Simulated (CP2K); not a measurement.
**LaSb under changes of volume**

One of the cells (34.170 Å³/atom); the others are scaled copies at fixed shape and fractional positions:

```
CELL_PARAMETERS angstrom
4.58912 0.00000 0.00000
2.29456 3.97430 0.00000
2.29456 1.32477 3.74700
ATOMIC_POSITIONS crystal
La 0.00000 0.00000 0.00000
Sb 0.50000 0.50000 0.50000
```

| Property | Result |
| --- | --- |
| Program | CP2K 2026.2 |
| Functional | LDA |
| Potentials or basis | GTH_POTENTIALS La GTH-PADE-q11, Sb GTH-PADE-q5; TZVP-MOLOPT-SR-GTH, TZVP-MOLOPT-PBE-GTH basis |
| Density cutoff | 6123 eV |
| k mesh | 7 × 7 × 7 |
| Occupations | fermi-dirac, width 0.1 eV |
| Spin | no spin polarisation |

```tsv
volume (Å³/atom)	energy over the lowest point (meV/atom)	pressure (GPa)
32.120	4.18	1.7
32.803	0.00	0.3
33.487	1.43	-1.0
34.170	7.94	-2.1
34.853	?	?
35.537	34.18	-4.0
36.220	53.06	-4.8
```

Problem. What does the run at 34.853 Å³/atom give?

Solution. Energy over the lowest point 19.00 meV/atom; pressure -3.1 GPa.

Worked out: A Birch-Murnaghan fit of order 3 (a polynomial in V^(-2/3)) to the other rows has its minimum at 32.96 Å³/atom with B0 = V·E''(V) = 62 GPa and B' = 4.0. It gives 18.99 meV/atom at 34.853 Å³/atom, against the run's 19.00, and -dE/dV = -3.1 GPa, against -3.1.

Energies are extrapolated to zero smearing.

Caveats: the basis of atomic orbitals isn't converged, which shifts pressures, moduli and gaps.

Timing: 7 timed runs behind this (LDA single point; inputs of 2 atoms) took 53 to 78 s of wall time each (median 76 s), on one thread of Arm Neoverse V2. Launch command: `OMP_NUM_THREADS=1 cp2k.psmp -i lasb_eos.inp -o lasb_eos.out`. The hosts were shared with other jobs, which can slow a run.
